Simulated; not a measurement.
Input for the program (plane-wave DFT, PAW):

```yaml
crystal:
  lattice:
    - [5.3301153427, 0.0, -0.0373929022]
    - [0.0, 5.3543102788, 0.0]
    - [-0.9157467096, 0.0, 5.4667916978]
  atoms:
    - { symbol: Zr, position: [0.2732630743, 0.0465068687, 0.2117979795] }
    - { symbol: Zr, position: [0.7267369257, 0.5465068687, 0.2882020205] }
    - { symbol: Zr, position: [0.7267369257, 0.9534931313, 0.7882020205] }
    - { symbol: Zr, position: [0.2732630743, 0.4534931313, 0.7117979795] }
    - { symbol: O, position: [0.4572830697, 0.7567504279, 0.4662254935] }
    - { symbol: O, position: [0.5427169303, 0.2567504279, 0.0337745065] }
    - { symbol: O, position: [0.5427169303, 0.2432495721, 0.5337745065] }
    - { symbol: O, position: [0.4572830697, 0.7432495721, 0.9662254935] }
    - { symbol: O, position: [0.0612559941, 0.3190988249, 0.3587364083] }
    - { symbol: O, position: [0.9387440059, 0.8190988249, 0.1412635917] }
    - { symbol: O, position: [0.9387440059, 0.6809011751, 0.6412635917] }
    - { symbol: O, position: [0.0612559941, 0.1809011751, 0.8587364083] }
basis:
  ecutwfc: 500
kpoints:
  mp_grid: { grid: [6, 6, 6] }
hamiltonian:
  xc: r2scan
scf:
  occupations: { method: gaussian, width: 0.02 }
output:
  forces: true
  stress: true
  eigenvalues: true
relax:
  adjacent_minimum: "off"
  f_tol: 0.01
  max_steps: 30
  cell: { stress_tol: 0.1, fix: [volume] }
```

Run as
```bash
dft run input.yaml --threads 4 --pin off --max-ram 10240MiB --backend cpu --events-out ev --progress --plain --runs-dir out
```

These are results of an electronic-structure code, DFT r2SCAN, scalar-relativistic, plane waves, PAW, not measurements.

From the run's log, abridged:

```
Pseudopotentials: kind: paw
Pseudopotential: Zr, paw, valence charge 12, recommended cutoff 500 eV (meta_gga)
Pseudopotential: O, paw, valence charge 6, recommended cutoff 500 eV (meta_gga)
Functional definition: r2SCAN
Crystal: 12 atoms, lattice volume = 155.834 Å³
Basis set: ecut = 500 eV, 3927 PW (Γ), exchange–correlation on 160×160×180 points (64 copies of the dense FFT grid, shifted against one another)
Bands: 60, of which v1, the nominal top of the filled ones, is band 48 counted from 1 (47 counted from 0)
Symmetry: 4 space group operations
Space group: P21/c (ITA 14), of the structure as read, at distance tolerance 5.4e-5 Å
k-points: 80 of 216
Initial density: superposition of atomic densities (neutral atoms: chi_scale 0, normalization atom), corrected by the library's trained network
Initial wavefunctions: pseudopotential atomic-orbital guess
Functional: x = r2scan, c = r2scan; τ floored in thin density (d = 2e-4 eV/Å³)
SCF iter   1: F=—  HF=-21351.988948 eV  |F-HF|=—  |Δ(HF+E_count)|=         —  Δρ=1.44e-2  dr2=4.20e-1  dr2_τ=6.15e-1  ethr=1.77e-3  ⟨swp⟩=5.2  Hψ=16772  notcnv=0  defer=11
SCF iter   2: F=—  HF=-21352.144785 eV  |F-HF|=—  |Δ(HF+E_count)|=   1.56e-1  Δρ=6.90e-3  dr2=2.88e-2  dr2_τ=1.83e-2  ethr=4.37e-4  ⟨swp⟩=2.1  Hψ=8510  notcnv=0  defer=470
SCF iter   3: F=—  HF=-21352.144539 eV  |F-HF|=—  |Δ(HF+E_count)|=   2.47e-4  Δρ=2.97e-3  dr2=7.85e-3  dr2_τ=8.96e-4  ethr=3.00e-5  ⟨swp⟩=3.0  Hψ=8649  notcnv=0  defer=470
SCF iter   4: F=—  HF=-21352.144703 eV  |F-HF|=—  |Δ(HF+E_count)|=   1.64e-4  Δρ=4.74e-4  dr2=2.07e-4  dr2_τ=3.91e-5  ethr=8.18e-6  ⟨swp⟩=2.0  Hψ=8145  notcnv=0  defer=470
SCF iter   5: F=—  HF=-21352.144785 eV  |F-HF|=—  |Δ(HF+E_count)|=   8.26e-5  Δρ=2.61e-4  dr2=9.65e-5  dr2_τ=1.35e-5  ethr=2.16e-7  ⟨swp⟩=2.0  Hψ=7234  notcnv=0  defer=470
SCF iter   6: F=—  HF=-21352.144578 eV  |F-HF|=—  |Δ(HF+E_count)|=   2.07e-4  Δρ=6.66e-5  dr2=6.18e-6  dr2_τ=5.57e-7  ethr=1.00e-7  ⟨swp⟩=2.0  Hψ=6573  notcnv=0  defer=470
SCF iter   7: F=—  HF=-21352.144579 eV  |F-HF|=—  |Δ(HF+E_count)|=   1.04e-6  Δρ=3.59e-5  dr2=2.18e-6  dr2_τ=1.15e-7  ethr=6.44e-9  ⟨swp⟩=2.0  Hψ=6890  notcnv=0  defer=470
SCF iter   8: F=—  HF=-21352.144579 eV  |F-HF|=—  |Δ(HF+E_count)|=   3.24e-7  Δρ=8.83e-6  dr2=1.26e-7  dr2_τ=3.03e-9  ethr=2.27e-9  ⟨swp⟩=2.0  Hψ=6095  notcnv=0  defer=470
SCF iter   9: F=-21352.144579 eV  HF=-21352.144579 eV  |F-HF|=6.37e-10  |Δ(HF+E_count)|=   1.42e-8  Δρ=9.93e-7  dr2=1.50e-9  dr2_τ=8.21e-11  ethr=1.04e-10  ⟨swp⟩=11.2  Hψ=19009  notcnv=0
SCF 1 converged in 9 iterations: F = -21352.144579 eV  dr2 = 1.50e-9
relax step   1: F+E_penalty+E_count = -21352.14457869 eV  Δ(F+E_penalty+E_count) = +0.000e0 eV  max|allowed force component| = 1.649e-1 eV/Å  Δτ_max = 0.0000 Å  P = -16.798 GPa  Ω = 155.834 Å³  fix = [volume]  reactions: volume -16.798 GPa (9 SCF iters, dr2 threshold 1.00e-7 eV, accepted)
Initial density: handed on by an earlier stage of this run
Initial wavefunctions: those handed on with the density
SCF iter   1: F=—  HF=-21352.131927 eV  |F-HF|=—  |Δ(HF+E_count)|=         —  Δρ=2.70e-3  dr2=5.97e-3  dr2_τ=1.78e-1  ethr=6.07e-6  ⟨swp⟩=3.9  Hψ=22061  notcnv=0
SCF iter   2: F=—  HF=-21352.154606 eV  |F-HF|=—  |Δ(HF+E_count)|=   2.27e-2  Δρ=1.36e-3  dr2=1.83e-3  dr2_τ=2.09e-4  ethr=6.07e-6  ⟨swp⟩=2.0  Hψ=9600  notcnv=0
SCF iter   3: F=—  HF=-21352.154704 eV  |F-HF|=—  |Δ(HF+E_count)|=   9.85e-5  Δρ=4.78e-4  dr2=2.43e-4  dr2_τ=5.18e-5  ethr=1.91e-6  ⟨swp⟩=2.0  Hψ=6702  notcnv=0
SCF iter   4: F=—  HF=-21352.154568 eV  |F-HF|=—  |Δ(HF+E_count)|=   1.36e-4  Δρ=1.76e-4  dr2=2.84e-5  dr2_τ=6.03e-6  ethr=2.53e-7  ⟨swp⟩=2.0  Hψ=7358  notcnv=0
SCF iter   5: F=—  HF=-21352.154577 eV  |F-HF|=—  |Δ(HF+E_count)|=   9.37e-6  Δρ=8.33e-5  dr2=5.32e-6  dr2_τ=6.26e-7  ethr=2.96e-8  ⟨swp⟩=2.0  Hψ=6727  notcnv=0
SCF iter   6: F=-21352.154582 eV  HF=-21352.154582 eV  |F-HF|=7.91e-9  |Δ(HF+E_count)|=   4.95e-6  Δρ=1.41e-5  dr2=1.51e-7  dr2_τ=1.79e-8  ethr=1.25e-9  ⟨swp⟩=7.2  Hψ=21840  notcnv=0
SCF 2 converged in 6 iterations: F = -21352.154582 eV  dr2 = 1.51e-7
relax step   2: F+E_penalty+E_count = -21352.15458221 eV  Δ(F+E_penalty+E_count) = -1.000e-2 eV  max|allowed force component| = 1.605e-1 eV/Å  Δτ_max = 0.0280 Å  P = -15.820 GPa  Ω = 155.834 Å³  energy of the carried Pulay correction = -5.117e-17 eV  fix = [volume]  reactions: volume -15.820 GPa (6 SCF iters, dr2 threshold 1.20e-6 eV, accepted)
Basis set: ecut = 500 eV, 3923 PW (Γ), exchange–correlation on 160×160×180 points (64 copies of the dense FFT grid, shifted against one another)
SCF iter   1: F=—  HF=-21352.162698 eV  |F-HF|=—  |Δ(HF+E_count)|=         —  Δρ=1.43e-3  dr2=1.74e-3  dr2_τ=4.81e-2  ethr=1.86e-6  ⟨swp⟩=3.8  Hψ=21648  notcnv=0
SCF iter   2: F=—  HF=-21352.169541 eV  |F-HF|=—  |Δ(HF+E_count)|=   6.84e-3  Δρ=7.90e-4  dr2=5.34e-4  dr2_τ=6.40e-5  ethr=1.82e-6  ⟨swp⟩=2.0  Hψ=9600  notcnv=0
SCF iter   3: F=—  HF=-21352.169373 eV  |F-HF|=—  |Δ(HF+E_count)|=   1.69e-4  Δρ=2.65e-4  dr2=7.90e-5  dr2_τ=1.94e-5  ethr=5.57e-7  ⟨swp⟩=2.0  Hψ=7268  notcnv=0
SCF iter   4: F=—  HF=-21352.169379 eV  |F-HF|=—  |Δ(HF+E_count)|=   6.25e-6  Δρ=8.93e-5  dr2=6.30e-6  dr2_τ=1.89e-6  ethr=8.23e-8  ⟨swp⟩=2.0  Hψ=7355  notcnv=0
SCF iter   5: F=-21352.169384 eV  HF=-21352.169383 eV  |F-HF|=1.08e-6  |Δ(HF+E_count)|=   4.44e-6  Δρ=4.18e-5  dr2=1.10e-6  dr2_τ=1.98e-7  ethr=1.25e-9  ⟨swp⟩=7.3  Hψ=21938  notcnv=0
SCF 3 converged in 5 iterations: F = -21352.169384 eV  dr2 = 1.10e-6
relax step   3: F+E_penalty+E_count = -21352.16938449 eV  Δ(F+E_penalty+E_count) = -1.480e-2 eV  max|allowed force component| = 1.228e-1 eV/Å  Δτ_max = 0.0107 Å  P = -15.668 GPa  Ω = 155.834 Å³  energy of the carried Pulay correction = -5.117e-17 eV  fix = [volume]  reactions: volume -15.668 GPa (5 SCF iters, dr2 threshold 1.20e-6 eV, accepted)
Basis set: ecut = 500 eV, 3931 PW (Γ), exchange–correlation on 160×160×180 points (64 copies of the dense FFT grid, shifted against one another)
SCF iter   1: F=—  HF=-21351.904518 eV  |F-HF|=—  |Δ(HF+E_count)|=         —  Δρ=9.87e-3  dr2=9.04e-2  dr2_τ=2.43e0  ethr=9.35e-5  ⟨swp⟩=3.3  Hψ=22604  notcnv=0
SCF iter   2: F=—  HF=-21352.197839 eV  |F-HF|=—  |Δ(HF+E_count)|=   2.93e-1  Δρ=4.98e-3  dr2=2.39e-2  dr2_τ=2.77e-3  ethr=9.35e-5  ⟨swp⟩=2.5  Hψ=9645  notcnv=0  defer=1
SCF iter   3: F=—  HF=-21352.200193 eV  |F-HF|=—  |Δ(HF+E_count)|=   2.35e-3  Δρ=2.01e-3  dr2=4.71e-3  dr2_τ=7.49e-4  ethr=2.49e-5  ⟨swp⟩=2.1  Hψ=7687  notcnv=0
SCF iter   4: F=—  HF=-21352.200512 eV  |F-HF|=—  |Δ(HF+E_count)|=   3.19e-4  Δρ=6.50e-4  dr2=3.63e-4  dr2_τ=8.03e-5  ethr=4.91e-6  ⟨swp⟩=2.0  Hψ=7940  notcnv=0  defer=4
SCF iter   5: F=—  HF=-21352.200639 eV  |F-HF|=—  |Δ(HF+E_count)|=   1.28e-4  Δρ=3.21e-4  dr2=7.39e-5  dr2_τ=1.03e-5  ethr=3.78e-7  ⟨swp⟩=2.0  Hψ=6818  notcnv=0  defer=4
SCF iter   6: F=—  HF=-21352.200728 eV  |F-HF|=—  |Δ(HF+E_count)|=   8.85e-5  Δρ=6.19e-5  dr2=3.88e-6  dr2_τ=6.21e-7  ethr=7.70e-8  ⟨swp⟩=2.0  Hψ=7346  notcnv=0  defer=4
   ...
SCF iter   5: F=—  HF=-21352.259871 eV  |F-HF|=—  |Δ(HF+E_count)|=   4.13e-4  Δρ=2.72e-4  dr2=6.18e-5  dr2_τ=8.02e-6  ethr=3.07e-7  ⟨swp⟩=2.0  Hψ=7344  notcnv=0  defer=8
SCF iter   6: F=—  HF=-21352.259935 eV  |F-HF|=—  |Δ(HF+E_count)|=   6.40e-5  Δρ=1.40e-4  dr2=2.15e-5  dr2_τ=3.22e-6  ethr=6.43e-8  ⟨swp⟩=2.0  Hψ=7352  notcnv=0  defer=8
SCF iter   7: F=—  HF=-21352.259937 eV  |F-HF|=—  |Δ(HF+E_count)|=   2.86e-6  Δρ=2.74e-5  dr2=8.19e-7  dr2_τ=9.28e-8  ethr=2.24e-8  ⟨swp⟩=2.0  Hψ=7167  notcnv=0  defer=8
SCF iter   8: F=—  HF=-21352.259736 eV  |F-HF|=—  |Δ(HF+E_count)|=   2.01e-4  Δρ=6.28e-6  dr2=3.79e-8  dr2_τ=5.60e-9  ethr=8.53e-10  ⟨swp⟩=2.0  Hψ=7342  notcnv=0  defer=8
SCF iter   9: F=—  HF=-21352.259736 eV  |F-HF|=—  |Δ(HF+E_count)|=   8.19e-9  Δρ=9.88e-7  dr2=1.12e-9  dr2_τ=9.98e-11  ethr=3.95e-11  ⟨swp⟩=2.0  Hψ=6719  notcnv=0  defer=8
SCF iter  10: F=-21352.259736 eV  HF=-21352.259736 eV  |F-HF|=3.27e-11  |Δ(HF+E_count)|=   1.45e-9  Δρ=1.87e-7  dr2=4.07e-11  dr2_τ=4.19e-12  ethr=1.00e-12  ⟨swp⟩=4.5  Hψ=17105  notcnv=0
SCF 11 converged in 10 iterations: F = -21352.259736 eV  dr2 = 4.07e-11
relax step  11: F+E_penalty+E_count = -21352.25973649 eV  Δ(F+E_penalty+E_count) = -8.893e-3 eV  max|allowed force component| = 9.377e-3 eV/Å  Δτ_max = 0.0695 Å  P = -2.037 GPa  Ω = 155.834 Å³  energy of the carried Pulay correction = +3.411e-17 eV  fix = [volume]  reactions: volume -2.037 GPa (10 SCF iters, accepted)
Basis set: ecut = 500 eV, 3977 PW (Γ), exchange–correlation on 160×160×180 points (64 copies of the dense FFT grid, shifted against one another)
SCF iter   1: F=—  HF=-21352.215061 eV  |F-HF|=—  |Δ(HF+E_count)|=         —  Δρ=5.27e-3  dr2=2.27e-2  dr2_τ=8.39e-1  ethr=2.40e-5  ⟨swp⟩=3.0  Hψ=22865  notcnv=0  defer=1
SCF iter   2: F=—  HF=-21352.258961 eV  |F-HF|=—  |Δ(HF+E_count)|=   4.39e-2  Δρ=2.85e-3  dr2=7.57e-3  dr2_τ=8.62e-4  ethr=2.37e-5  ⟨swp⟩=2.4  Hψ=9641  notcnv=0
SCF iter   3: F=—  HF=-21352.259541 eV  |F-HF|=—  |Δ(HF+E_count)|=   5.80e-4  Δρ=1.35e-3  dr2=2.16e-3  dr2_τ=3.88e-4  ethr=7.88e-6  ⟨swp⟩=2.1  Hψ=7953  notcnv=0
SCF iter   4: F=—  HF=-21352.259528 eV  |F-HF|=—  |Δ(HF+E_count)|=   1.32e-5  Δρ=3.69e-4  dr2=9.91e-5  dr2_τ=2.71e-5  ethr=2.25e-6  ⟨swp⟩=2.0  Hψ=7044  notcnv=0
SCF iter   5: F=—  HF=-21352.259645 eV  |F-HF|=—  |Δ(HF+E_count)|=   1.17e-4  Δρ=2.19e-4  dr2=3.60e-5  dr2_τ=4.90e-6  ethr=1.03e-7  ⟨swp⟩=2.3  Hψ=6965  notcnv=0
SCF iter   6: F=—  HF=-21352.259685 eV  |F-HF|=—  |Δ(HF+E_count)|=   4.00e-5  Δρ=5.26e-5  dr2=2.99e-6  dr2_τ=4.94e-7  ethr=3.74e-8  ⟨swp⟩=2.0  Hψ=7360  notcnv=0
SCF iter   7: F=—  HF=-21352.259486 eV  |F-HF|=—  |Δ(HF+E_count)|=   1.99e-4  Δρ=2.85e-5  dr2=5.66e-7  dr2_τ=8.17e-8  ethr=3.12e-9  ⟨swp⟩=2.0  Hψ=7357  notcnv=0
SCF iter   8: F=-21352.259487 eV  HF=-21352.259487 eV  |F-HF|=1.65e-9  |Δ(HF+E_count)|=   2.41e-7  Δρ=4.53e-6  dr2=2.06e-8  dr2_τ=2.79e-9  ethr=3.21e-11  ⟨swp⟩=3.7  Hψ=20164  notcnv=0
SCF 12 converged in 8 iterations: F = -21352.259487 eV  dr2 = 2.06e-8
relax step  12: F+E_penalty+E_count = -21352.25948652 eV  Δ(F+E_penalty+E_count) = +2.500e-4 eV  max|allowed force component| = 6.616e-2 eV/Å  Δτ_max = 0.0473 Å  P = -2.152 GPa  Ω = 155.834 Å³  fix = [volume]  (8 SCF iters, dr2 threshold 3.08e-8 eV, rejected (line search))
Basis set: ecut = 500 eV, 3965 PW (Γ), exchange–correlation on 160×160×180 points (64 copies of the dense FFT grid, shifted against one another)
SCF iter   1: F=—  HF=-21352.247993 eV  |F-HF|=—  |Δ(HF+E_count)|=         —  Δρ=2.73e-3  dr2=6.07e-3  dr2_τ=2.40e-1  ethr=6.30e-6  ⟨swp⟩=3.1  Hψ=20962  notcnv=0  defer=1
SCF iter   2: F=—  HF=-21352.260703 eV  |F-HF|=—  |Δ(HF+E_count)|=   1.27e-2  Δρ=1.51e-3  dr2=2.28e-3  dr2_τ=2.26e-4  ethr=6.30e-6  ⟨swp⟩=2.0  Hψ=9600  notcnv=0
SCF iter   3: F=—  HF=-21352.260694 eV  |F-HF|=—  |Δ(HF+E_count)|=   9.01e-6  Δρ=5.64e-4  dr2=3.35e-4  dr2_τ=8.16e-5  ethr=2.38e-6  ⟨swp⟩=2.0  Hψ=6803  notcnv=0
SCF iter   4: F=—  HF=-21352.260782 eV  |F-HF|=—  |Δ(HF+E_count)|=   8.80e-5  Δρ=2.15e-4  dr2=3.68e-5  dr2_τ=8.12e-6  ethr=3.49e-7  ⟨swp⟩=2.0  Hψ=7190  notcnv=0
SCF iter   5: F=—  HF=-21352.260799 eV  |F-HF|=—  |Δ(HF+E_count)|=   1.79e-5  Δρ=1.29e-4  dr2=1.25e-5  dr2_τ=1.76e-6  ethr=3.84e-8  ⟨swp⟩=2.0  Hψ=6524  notcnv=0
SCF iter   6: F=—  HF=-21352.260819 eV  |F-HF|=—  |Δ(HF+E_count)|=   1.92e-5  Δρ=2.95e-5  dr2=6.87e-7  dr2_τ=9.84e-8  ethr=1.30e-8  ⟨swp⟩=2.0  Hψ=7360  notcnv=0
SCF iter   7: F=—  HF=-21352.260617 eV  |F-HF|=—  |Δ(HF+E_count)|=   2.01e-4  Δρ=1.73e-5  dr2=2.67e-7  dr2_τ=3.76e-8  ethr=7.15e-10  ⟨swp⟩=2.0  Hψ=7327  notcnv=0
SCF iter   8: F=—  HF=-21352.260617 eV  |F-HF|=—  |Δ(HF+E_count)|=   3.43e-8  Δρ=2.46e-6  dr2=5.30e-9  dr2_τ=1.16e-9  ethr=2.79e-10  ⟨swp⟩=2.0  Hψ=6727  notcnv=0
SCF iter   9: F=—  HF=-21352.260617 eV  |F-HF|=—  |Δ(HF+E_count)|=   3.36e-9  Δρ=1.05e-6  dr2=8.06e-10  dr2_τ=1.28e-10  ethr=5.52e-12  ⟨swp⟩=2.5  Hψ=8146  notcnv=0
SCF iter  10: F=-21352.260617 eV  HF=-21352.260617 eV  |F-HF|=1.09e-11  |Δ(HF+E_count)|=   1.22e-9  Δρ=9.78e-8  dr2=7.05e-12  dr2_τ=8.27e-13  ethr=1.00e-12  ⟨swp⟩=4.4  Hψ=16264  notcnv=0
SCF 13 converged in 10 iterations: F = -21352.260617 eV  dr2 = 7.05e-12
relax step  13: F+E_penalty+E_count = -21352.26061729 eV  Δ(F+E_penalty+E_count) = -8.808e-4 eV  max|allowed force component| = 1.475e-3 eV/Å  Δτ_max = 0.0215 Å  P = -2.026 GPa  Ω = 155.834 Å³  energy of the carried Pulay correction = -5.117e-17 eV  fix = [volume]  reactions: volume -2.026 GPa (10 SCF iters, accepted)
Initial wavefunctions: pseudopotential atomic-orbital guess (no wavefunctions were taken with the density)
SCF iter   1: F=—  HF=-21352.259769 eV  |F-HF|=—  |Δ(HF+E_count)|=         —  Δρ=3.54e-4  dr2=1.19e-5  dr2_τ=7.17e-5  ethr=4.96e-8  ⟨swp⟩=4.0  Hψ=32432  notcnv=0
SCF iter   2: F=—  HF=-21352.260310 eV  |F-HF|=—  |Δ(HF+E_count)|=   5.41e-4  Δρ=1.81e-4  dr2=3.17e-6  dr2_τ=2.26e-5  ethr=1.24e-8  ⟨swp⟩=2.0  Hψ=7150  notcnv=0
SCF iter   3: F=—  HF=-21352.260218 eV  |F-HF|=—  |Δ(HF+E_count)|=   9.21e-5  Δρ=1.38e-5  dr2=1.91e-7  dr2_τ=5.09e-8  ethr=3.31e-9  ⟨swp⟩=2.0  Hψ=8636  notcnv=0
SCF iter   4: F=—  HF=-21352.260218 eV  |F-HF|=—  |Δ(HF+E_count)|=   5.10e-9  Δρ=4.50e-6  dr2=5.81e-9  dr2_τ=5.57e-9  ethr=1.99e-10  ⟨swp⟩=2.0  Hψ=7329  notcnv=0
SCF iter   5: F=—  HF=-21352.260218 eV  |F-HF|=—  |Δ(HF+E_count)|=   2.08e-8  Δρ=1.36e-6  dr2=6.93e-10  dr2_τ=4.82e-10  ethr=1.00e-12  ⟨swp⟩=5.5  Hψ=18928  notcnv=0
SCF iter   6: F=-21352.260218 eV  HF=-21352.260218 eV  |F-HF|=1.46e-11  |Δ(HF+E_count)|=   1.97e-9  Δρ=1.05e-7  dr2=1.63e-11  dr2_τ=3.68e-12  ethr=1.00e-12  ⟨swp⟩=4.0  Hψ=16626  notcnv=0
SCF 14 converged in 6 iterations: F = -21352.260218 eV  dr2 = 1.63e-11
SCF converged after 6 iterations
Free energy (F): -21352.260218 eV
Harris-Foulkes:  -21352.260218 eV  (|F-HF|=1.46e-11)
Internal energy: -21352.260218 eV  (E = F + TS)
E sigma→0 (E₀):  -21352.260218 eV
Fermi energy:    10.703318 eV
--- Per-component energies (eV) ---
  E_band       = -588.714104
  E_kinetic    = 2749.751267
  E_local      = -5686.236489  (includes V_loc(G=0)·N_el)
  E_nonlocal   = 679.301080
  E_hartree    = 1938.326913
  E_xc         = -1218.576294
  E_vxc        = -1701.854822  (∫ρ·V_xc dr)
  E_paw        = -13158.222180  (= ΣΔE_a)
  E_vpaw       = -611.176538  (= ΣTr[D̂ρ^β])
  E_aug_tail   = 0.008201  (compensation charges beyond the density's cutoff)
  E_vtau       = 104.839253  (kinetic-family band-sum trace: ∫τ·v_τ [+ j·A + Jᵃ·Aᵃ] dr)
  E_ewald      = -6655.698223
  E_core_change = -0.914494  (= ΣΔE_core)
  E_smearing   =  0.000000  (= −TS)
--- Forces (eV/Å), atoms counted from 1 ---
  atom   1  Zr    -0.00076935    -0.00132053     0.00077453
  atom   2  Zr     0.00076935    -0.00132053    -0.00077453
  atom   3  Zr     0.00076935     0.00132053    -0.00077453
  atom   4  Zr    -0.00076935     0.00132053     0.00077453
  atom   5  O      0.00137170     0.00104588    -0.00048540
  atom   6  O     -0.00137170     0.00104588     0.00048540
  atom   7  O     -0.00137170    -0.00104588     0.00048540
  atom   8  O      0.00137170    -0.00104588    -0.00048540
  atom   9  O     -0.00144666    -0.00073980     0.00139077
  atom  10  O      0.00144666    -0.00073980    -0.00139077
  atom  11  O      0.00144666     0.00073980    -0.00139077
  atom  12  O     -0.00144666     0.00073980     0.00139077
--- Stress (GPa, compression-positive) ---
       -2.000889       0.000000      -0.013396
        0.000000      -2.016195       0.000000
       -0.013396       0.000000      -1.997735
  P = ⅓ Tr σ = -2.0049 GPa (-20.049 kbar)
--- Band table (eV; the first three rows and the last of 80) ---
  k-point 0: bands = ["-40.3769", "-40.3257", "-40.3200", "-40.3118", "-18.3152", "-18.3090", "-18.2011", "-18.1703", "-17.8893", "-17.7235", "-17.7136", "-17.7104", "-17.6896", "-17.6379", "-17.5842", "-17.4647", "-9.6444", "-8.7256", "-8.5854", "-8.5829", "-8.2680", "-8.1781", "-8.0265", "-7.6980", "3.9222", "4.0130", "4.3390", "4.4668", "4.9808", "5.0336", "5.2874", "5.3469", "5.4329", "5.9699", "6.1096", "6.4736", "6.5496", "6.6312", "6.7296", "6.8321", "7.4370", "7.4593", "7.5637", "7.5916", "7.6918", "7.7327", "7.7731", "8.2831", "13.1091", "13.5398", "13.7792", "13.9708", "14.1002", "14.5033", "14.6574", "14.6888", "14.9649", "14.9692", "15.7443", "16.0132"]
  k-point 1: bands = ["-40.3726", "-40.3254", "-40.3204", "-40.3162", "-18.2885", "-18.2693", "-18.1920", "-18.1747", "-17.9151", "-17.7687", "-17.7220", "-17.6838", "-17.6715", "-17.6288", "-17.5932", "-17.5157", "-9.5500", "-8.7164", "-8.5993", "-8.5266", "-8.3529", "-8.1682", "-8.0403", "-7.7549", "4.0446", "4.0985", "4.4186", "4.4919", "4.7799", "5.1612", "5.3058", "5.4466", "5.4663", "6.0529", "6.1387", "6.4440", "6.4604", "6.5095", "6.6269", "7.0235", "7.1400", "7.4713", "7.4769", "7.5247", "7.5921", "7.6868", "7.7714", "8.2230", "13.1765", "13.5795", "13.8443", "13.9178", "14.0242", "14.4351", "14.8014", "14.8926", "15.0287", "15.1168", "15.8897", "16.0125"]
  k-point 2: bands = ["-40.3607", "-40.3282", "-40.3243", "-40.3214", "-18.2430", "-18.1874", "-18.1562", "-18.1429", "-17.9857", "-17.8388", "-17.7302", "-17.6673", "-17.6444", "-17.6244", "-17.6168", "-17.6156", "-9.2966", "-8.6892", "-8.6753", "-8.5533", "-8.3685", "-8.1379", "-8.0799", "-7.9074", "4.3260", "4.3553", "4.4839", "4.6049", "4.9173", "4.9269", "5.1756", "5.3717", "5.8012", "6.1820", "6.2776", "6.3335", "6.3804", "6.4080", "6.5355", "6.8211", "7.1592", "7.1784", "7.2802", "7.3737", "7.5409", "7.6485", "7.6879", "8.0080", "13.3496", "13.6665", "13.8171", "13.8339", "13.9999", "14.3214", "15.1028", "15.2063", "15.3302", "15.3550", "15.9115", "16.0269"]
  k-point 79: bands = ["-40.3480", "-40.3480", "-40.3192", "-40.3192", "-18.2445", "-18.2445", "-18.2421", "-18.2421", "-17.8924", "-17.8924", "-17.6777", "-17.6777", "-17.6299", "-17.6299", "-17.5309", "-17.5309", "-9.0075", "-9.0075", "-8.8327", "-8.8327", "-8.0346", "-8.0346", "-7.9790", "-7.9790", "4.5813", "4.5813", "4.6520", "4.6520", "4.8948", "4.8948", "5.5517", "5.5517", "5.6437", "5.6437", "5.8735", "5.8735", "6.5713", "6.5713", "6.5782", "6.5782", "7.1255", "7.1255", "7.5253", "7.5253", "7.5845", "7.5845", "7.9873", "7.9873", "13.4834", "13.4834", "13.9929", "13.9929", "14.1896", "14.1896", "14.3262", "14.3262", "14.5903", "14.5903", "14.9478", "14.9478"]
--- Relaxed structure (13 steps of the walk, 10 accepted, 1 SCFs on fresh bases) ---
  F+E_penalty+E_count = -21352.26021834 eV   max|allowed force component| = 1.447e-3 eV/Å   (the final SCF, on the basis selected at the relaxed cell)
  cell:  # Å, volume = 155.8339 Å³
    - [5.40337060, 0.0, -0.32870608]
    - [0.0, 5.25379956, 0.0]
    - [-1.22643362, 0.0, 5.56399399]
  atoms:
    - { symbol: Zr, position: [0.25050764, 0.07419085, 0.24936457] }
    - { symbol: Zr, position: [0.74949235, 0.57419085, 0.25063542] }
    - { symbol: Zr, position: [0.74949235, 0.92580914, 0.75063542] }
    - { symbol: Zr, position: [0.25050764, 0.42580914, 0.74936457] }
    - { symbol: O, position: [0.51035887, 0.78274430, 0.39988796] }
    - { symbol: O, position: [0.48964112, 0.28274430, 0.10011203] }
    - { symbol: O, position: [0.48964112, 0.21725569, 0.60011203] }
    - { symbol: O, position: [0.51035887, 0.71725569, 0.89988796] }
    - { symbol: O, position: [0.01254627, 0.28420849, 0.39822282] }
    - { symbol: O, position: [0.98745372, 0.78420849, 0.10177717] }
    - { symbol: O, position: [0.98745372, 0.71579150, 0.60177717] }
    - { symbol: O, position: [0.01254627, 0.21579150, 0.89822282] }
```

The relaxation met its thresholds.

The run took 2.8 min on 4 threads of Intel(R) Xeon(R) 6975P-C (Granite Rapids), with other jobs on the host, peak memory 1.4 GiB.